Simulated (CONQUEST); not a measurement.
Crystal: BaF2.

```xyz
12
Lattice="4.4554 0.0000 0.0000 0.0000 6.2167 0.0000 0.0000 0.0000 7.7170" Properties=species:S:1:pos:R:3 pbc="T T T"
Ba    0.0000    4.6625    2.5723
Ba    2.2277    4.6625    6.4308
Ba    0.0000    1.5542    5.1446
Ba    2.2277    1.5542    1.2862
F     0.0000    4.6625    5.1446
F     2.2277    4.6625    1.2862
F     0.0000    1.5542    2.5723
F     2.2277    1.5542    6.4308
F     0.0000    0.0000    0.0000
F     2.2277    0.0000    3.8585
F     0.0000    3.1083    0.0000
F     2.2277    3.1083    3.8585
```

The cell comes from a database or a generator and needn't be the stable form of this composition.

| Quantity | Value |
| --- | --- |
| Program | CONQUEST 1.3 |
| Task | single point |
| Functional | PBEsol |
| Potentials or basis | PseudoDojo NC PBEsol, DZP, grid cutoff 150 Ha |
| k mesh | 6 × 5 × 4 |
| Occupations | fermi-dirac, width 0.05 eV |
| Spin | no spin polarisation |

On this cell: pressure -4.6 GPa; largest force 0.009 eV/Å; band gap on the k mesh 5.57 eV.

The same run follows on a disturbed copy (atoms moved at random, drawn with an rms of 0.05 Å):

```
Ba F
1.0
     4.45539    0.00000    0.00000
     0.00000    6.21667    0.00000
     0.00000    0.00000    7.71696
Ba F
4 8
Direct
  0.01145 0.74321 0.33137
  0.51145 0.74321 0.83137
  0.00643 0.25764 0.66759
  0.50643 0.25764 0.16759
  0.00249 0.74543 0.66688
  0.50249 0.74543 0.16688
  0.00390 0.25115 0.33020
  0.50390 0.25115 0.83020
  0.00393 0.99755 0.99806
  0.50393 0.99755 0.49806
  0.49677 0.49969 0.50312
  0.99677 0.49969 0.00312
```

Question: What changes?

Answer: The energy moves by +2.8 meV/atom; pressure -4.6 GPa; largest force 0.320 eV/Å; band gap on the k mesh 5.57 eV.

Forces on the atoms (eV/Å):
```
Ba  -0.165  0.263  0.075
Ba  -0.165  0.263  0.075
Ba  -0.022 -0.241 -0.134
Ba  -0.022 -0.241 -0.134
F    0.168 -0.094 -0.080
F    0.168 -0.094 -0.080
F    0.046  0.077  0.171
F    0.046  0.077  0.171
F   -0.008  0.031 -0.011
F   -0.008  0.031 -0.011
F    0.004 -0.022 -0.033
F    0.004 -0.022 -0.033
```

Stress tensor (GPa, compression positive):
```
-4.36 -0.02 -0.33
-0.02 -4.11  0.00
-0.33  0.00 -5.22
```

The forces don't sum to zero, so they hold noise of the program's grid.

Caveats: the box holds several primitive cells, so bands are folded and the points are those of the box's own zone; spin-orbit coupling is left out, which moves the levels of the heavy elements; an odd mesh through Γ misses points on the zone boundary, where band edges often lie; the basis of atomic orbitals isn't converged, which shifts pressures, moduli and gaps.

Of two timed runs behind this (PBEsol single point), the shorter took 6.9 min of wall time and the longer 7.2 min, on one thread of Intel Xeon Platinum 8259CL (Skylake/Cascade Lake). Launch command: `OMP_NUM_THREADS=1 Conquest`. The hosts were shared, so the times are rough.
